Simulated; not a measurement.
# BaCu2As2 (I4/mmm)

These are results of DFT PBE, scalar-relativistic, plane waves, PAW, not measurements.

Cutoff 420 eV; k points 12×12×12 on the computed 5-atom cell (Γ-centred); Gaussian smearing, width 0.10 eV; no spin polarisation.

The structure is relaxed at this level of theory with its symmetry kept. Whether it is the stable form of this composition wasn't checked.

```cif
data_structure
_symmetry_space_group_name_H-M 'I4/mmm'
_symmetry_Int_Tables_number 139
_cell_length_a 4.2495
_cell_length_b 4.2495
_cell_length_c 11.6434
_cell_angle_alpha 90.000
_cell_angle_beta 90.000
_cell_angle_gamma 90.000
_cell_volume 210.26
loop_
_atom_site_label
_atom_site_type_symbol
_atom_site_symmetry_multiplicity
_atom_site_Wyckoff_symbol
_atom_site_fract_x
_atom_site_fract_y
_atom_site_fract_z
_atom_site_occupancy
Ba1 Ba 2 a 0.00000 0.00000 0.00000 1
Cu1 Cu 4 d 0.50000 0.00000 0.25000 1
As1 As 4 e 0.50000 0.50000 0.13975 1
```

```
Space group                                                       : I4/mmm (No. 139)
Volume per atom                                                   : 21.03 Å³
Formation energy from the elements' standard states (uncorrected) : -0.526 eV/atom
Kohn–Sham band gap                                                : none (metal)
Density of states at the Fermi level                              : 2.65 states/eV per cell
Löwdin character within 0.5 eV of the Fermi level                 : As 4p 64 %, Cu 3d 18 %, unprojected 13 %
Bulk modulus                                                      : 54 GPa
Its pressure derivative                                           : 5.2
Bader charges (e)                                                 : Ba (1 in the cell) 1.25, Cu (2 in the cell) 0.10, As (2 in the cell) -0.73
```

Spin-orbit coupling is left out, which matters for the bands of heavy elements.

Cost: 10 of the runs behind this took 3.5 s to 2.9 min of wall time each (median 2.5 min), on 1 to 2 threads of Arm Neoverse V2 (where recorded). Of these: PBE single point, 1.9 min on 2 threads; PBE fixed-volume relaxation (5 runs), 2.4 to 2.9 min each on 2 threads; PBE cell relaxation, 2.7 min on 2 threads. The times give a sense of scale, and aren't a controlled comparison. Some hosts were shared with other jobs. The program was a development build.
